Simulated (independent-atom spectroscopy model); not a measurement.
TiSiPt: electron backscattering and penetration

Material: TiSiPt, density 10.156 g/cm³ (from a DFT-relaxed cell). Simulated by single-scattering Monte Carlo in a thick homogeneous target (6000 tracks per energy, so values carry statistical noise): Dirac partial-wave elastic cross sections of free atoms and continuous slowing down by the Joy-Luo formula, without straggling or secondary electrons. Tracks are followed down to 3 % of the beam energy or 100 eV, whichever is larger.

Beam tilt 45° from the normal.

```tsv
beam (keV)	backscatter coefficient	mean exit energy / beam energy	depth holding 99 % of tracks (nm)	median deposition depth (nm)	radius holding 90 % of exits (nm)
20	0.51	0.79	930	240	500
25	0.52	0.78	1300	350	730
30	0.52	0.79	1700	470	980
```

Run: 1.4 s of CPU time on 1 thread of Intel(R) Xeon(R) Processor @ 2.60GHz (shared host), peak memory 0.87 GiB.
